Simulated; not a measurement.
**AlN: the effect of functional**

The system is AlN.

```
Al N
1.0
     0.00000    2.07442    2.07442
     2.07442    0.00000    2.07442
     2.07442    2.07442    0.00000
Al N
1 1
Direct
  0.50000 0.50000 0.50000
  0.00000 0.00000 0.00000
```

Measurements of this composition are mostly on another form, of space group No. 186.

The cell isn't the ideal one: volume scaled by 1.06.

Alike in all runs:

| Item | Value |
| --- | --- |
| Program | unnamed code |
| Task | single point |
| Potentials or basis | all-electron LAPW, scalar-relativistic |
| Cutoff | 308 eV (chosen from the basis error) |
| Basis error allowed | 0.001 eV/atom |
| k mesh | 11 × 11 × 11 |
| Occupations | fermi-dirac, width 0.05 eV |
| Spin | no spin polarisation |

Problem. One run gave: gap on the mesh 4.86 eV; pressure -18.9 GPa. Which functional did it use?
A. r2SCAN
B. LDA
C. PBEsol

Solution. A.

```csv
functional,gap on the mesh (eV),pressure (GPa)
LDA,3.88,-22.8
PBEsol,3.97,-17.0
r2SCAN,4.86,-18.9
```

Caveats: an odd mesh through Γ misses points on the zone boundary, where band edges often lie.

Runs at the PBE level aren't shown here.

Wall time of the runs with 2 atoms in the input: LDA single point, 2.9 s; PBEsol single point, 3.1 s; r2SCAN single point, 3.6 s. They ran on one thread of Intel Xeon 6975P-C (Granite Rapids). Each time covers all that its run computed. The hosts were shared, and the program was a development build.
